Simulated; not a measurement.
SmMn2Si2:

```
Sm Mn Si
1.0
    -1.96309    1.96309    5.29958
     1.96309   -1.96309    5.29958
     1.96309    1.96309   -5.29958
Sm Mn Si
1 2 2
Direct
  0.00000 0.00000 0.00000
  0.75000 0.25000 0.50000
  0.25000 0.75000 0.50000
  0.38080 0.38080 0.00000
  0.61920 0.61920 0.00000
```

The cell is a database's computed one.

A run of the program on this cell left the log below. Logs are shortened: lines on timing, memory, paths and dates and some standing lists are left out, and cuts for length are marked.

```text
Warning: where an SCF of this run starts from atoms to list the orders of its open shells, Sm (site 0, from 0) starts with 5.22 μB on its 4f shell, in the place of the 5.00 μB that the deck gives it: an open f shell starts with all that it can hold by Hund's first rule. To start from spheres of the given moment, type scf.initial_density.shell_occupations: []
Warning: RAYON_NUM_THREADS=2 ignored (pool sized by the plan → 2); use --threads N
basis.fft_grid_basis auto: the FFT boxes are laid along the combinations [[1, 0, 1], [0, 1, 1], [0, 0, 1]] of the cell's own vectors, 3.926, 3.926 and 5.983 Å long. The dense box has 27×27×40 points. Along the cell's own vectors, as sized, it would have 40×40×40, 2.19 times as many. Of the 16 symmetry operations that the crystal satisfies within crystal.symmetry.tolerance (time reversal apart; of a slab, those that keep its plane) the dense box along the cell's own vectors carries 16, and the one as laid loses 12 of those. basis.fft_grid_basis: typed keeps the cell's own vectors: state it where this run's energies or levels are differenced outside the engine with another run's, or held beside a run that keeps those vectors.
Engine: dft, aarch64-unknown-linux-gnu
Pseudopotentials: kind: paw
Pseudopotential: Sm, paw, valence charge 16, recommended cutoff 420 eV (normal), Sm.paw
Pseudopotential: Mn, paw, valence charge 15, recommended cutoff 420 eV (normal), Mn.paw
Pseudopotential: Si, paw, valence charge 4, recommended cutoff 420 eV (normal), Si.paw
Functional definition: PBEsol
  exchange = pbesol_x
  correlation = pbesol_c
Crystal: 5 atoms, lattice volume = 81.693 Å³
Basis set: ecut = 420 eV, 1605 PW (Γ), FFT grids on a1+a3, a2+a3, a3, exchange–correlation on 54×54×80 points (8 copies of the dense FFT grid, shifted against one another)
Bands: 41, of which v1, the nominal top of the filled ones, is band 27 counted from 1 (26 counted from 0)
Symmetry: 16 space group operations
Space group: I4/mmm (ITA 139), of the structure as read, at distance tolerance 4.3e-5 Å
Magnetic group: BNS 139.531 (UNI 1191), of the structure as read, at distance tolerance 4.3e-5 Å
k-points: 102 of 1000
[... 87 lines left out ...]
  E_nonlocal   = 927.097589
  E_hartree    = 2565.582042
  E_xc         = -516.889860
  E_vxc        = -584.671064  (∫ρ·V_xc dr)
  E_paw        = -9659.057271  (= ΣΔE_a)
  E_vpaw       = -808.676561  (= ΣTr[D̂ρ^β])
  E_aug_tail   = -0.000007  (compensation charges beyond the density's cutoff)
  E_ewald      = -5352.725324
  E_core_change = 0.914180  (= ΣΔE_core)
  E_smearing   = -0.104101  (= −TS)
  E_closure    = -0.000000  (closes the sum)
  Σ components = -17127.845599   (vs F -17127.845599, Δ=0.00e0)
--- Forces (eV/Å), atoms counted from 1 ---
  atom   1  Sm     0.00000000     0.00000000     0.00000000
  atom   2  Mn     0.00000000     0.00000000     0.00000000
  atom   3  Mn     0.00000000     0.00000000     0.00000000
  atom   4  Si     0.00000000    -0.00000000    -0.58604064
  atom   5  Si     0.00000000    -0.00000000     0.58604064
  max |Σ_I F_I| component: 3.33e-16 eV/Å
--- Stress (GPa, compression-positive) ---
       -4.727654      -0.000000       0.000000
       -0.000000      -4.727654       0.000000
        0.000000       0.000000      -5.946340
  P = ⅓ Tr σ = -5.1339 GPa (-51.339 kbar)
--- Band table (eV; the first three rows and the last of 204) ---
  k-point 0 ↑: bands = ["-64.1601", "-64.1330", "-33.1418", "-33.1418", "-33.0560", "-33.0256", "-33.0132", "-33.0132", "-26.1949", "-5.7616", "-5.7136", "-5.7136", "3.1095", "6.9248", "8.0371", "11.2042", "11.2042", "11.7136", "11.8711", "12.3183", "12.3183", "12.6250", "12.8402", "12.8408", "12.8408", "13.1602", "13.1644", "13.2459", "13.2459", "13.3279", "14.0265", "14.3488", "14.3488", "15.2003", "15.4240", "16.5348", "16.5348", "16.8937", "18.1170", "18.8163", "19.5567"]
  k-point 1 ↑: bands = ["-64.1588", "-64.1343", "-33.1434", "-33.1284", "-33.0545", "-33.0272", "-33.0271", "-33.0120", "-26.1921", "-5.7530", "-5.7522", "-5.7400", "3.3249", "6.8801", "8.2302", "10.7719", "11.1674", "11.6445", "11.7773", "11.9795", "12.4195", "12.7778", "12.8374", "12.8495", "12.9210", "13.1631", "13.2077", "13.2424", "13.3730", "13.4867", "13.9629", "14.1927", "14.4168", "15.0752", "15.2252", "15.4496", "16.8263", "17.7364", "18.2132", "18.8986", "19.5845"]
  k-point 2 ↑: bands = ["-64.1554", "-64.1377", "-33.1477", "-33.0933", "-33.0639", "-33.0506", "-33.0307", "-33.0089", "-26.1849", "-5.8400", "-5.8086", "-5.7313", "3.8658", "6.8141", "8.6241", "10.0747", "10.6649", "11.1467", "11.9473", "12.1445", "12.4739", "12.6837", "12.8661", "12.9213", "12.9853", "13.1613", "13.1626", "13.4534", "13.5367", "13.7387", "13.7766", "13.8619", "14.3355", "14.5132", "14.7849", "15.6001", "17.6048", "18.2220", "18.2715", "18.4015", "19.5724"]
  k-point 101 ↓: bands = ["-66.4185", "-66.3935", "-35.3308", "-35.3308", "-35.3091", "-35.2821", "-35.2141", "-35.2141", "-23.7109", "-3.9765", "-3.8194", "-3.8194", "4.2238", "4.7992", "8.9352", "10.1277", "10.1277", "10.6324", "10.7064", "11.3347", "11.6045", "11.6045", "12.6760", "12.9093", "13.4385", "13.4385", "13.8305", "14.7373", "15.9111", "16.3563", "16.5307", "16.5307", "16.5853", "16.7958", "16.7958", "17.0545", "17.0545", "17.5047", "17.5391", "18.2235", "19.2466"]
```

Problem. Write the input and the command behind it.

Solution. Single point with PBEsol, collinear spin, ferromagnetic start. The files as run (others can give the same):

input.yaml
```yaml
crystal:
  lattice:
    - [-1.9630945725, 1.9630945725, 5.2995756385]
    - [1.9630945725, -1.9630945725, 5.2995756385]
    - [1.9630945725, 1.9630945725, -5.2995756385]
  atoms:
    - { symbol: Sm, position: [0.0, 0.0, 0.0], spin: 5.0 }
    - { symbol: Mn, position: [0.75, 0.25, 0.5], spin: 4.0 }
    - { symbol: Mn, position: [0.25, 0.75, 0.5], spin: 4.0 }
    - { symbol: Si, position: [0.38080358, 0.38080358, 0.0] }
    - { symbol: Si, position: [0.61919642, 0.61919642, 0.0] }
hamiltonian:
  xc: pbesol
  pseudopotentials: { kind: paw }
magnetization:
  spin_polarized: true
kpoints:
  mp_grid: { grid: [10, 10, 10] }
scf:
  occupations: { method: fermi_dirac, width: 0.05 }
output:
  forces: true
  stress: true
  eigenvalues: true
```

Potentials or basis: built-in PAW.
Run with:
```console
$ dft run input.yaml --threads 2 --pin off --max-ram 5632MiB --backend cpu --events-out ev --progress --plain --runs-dir out
```

Caveat: the magnetic or orbital state may not be the lowest; spin-orbit coupling is left out, which moves the levels of the heavy elements; without U or exact exchange the f levels are misplaced, which can close gaps and shift moments and volumes; the PAW data sets come from PBE, with cores solved anew for the run's functional, which leaves a small shift of forces and pressure; the starting moments weren't kept.

The PBEsol single point behind this (5 atoms in its input) took 1.8 min of wall time on 2 threads of Arm Neoverse V2, with a peak memory of 0.87 GiB. The host was shared, and the program was a development build.
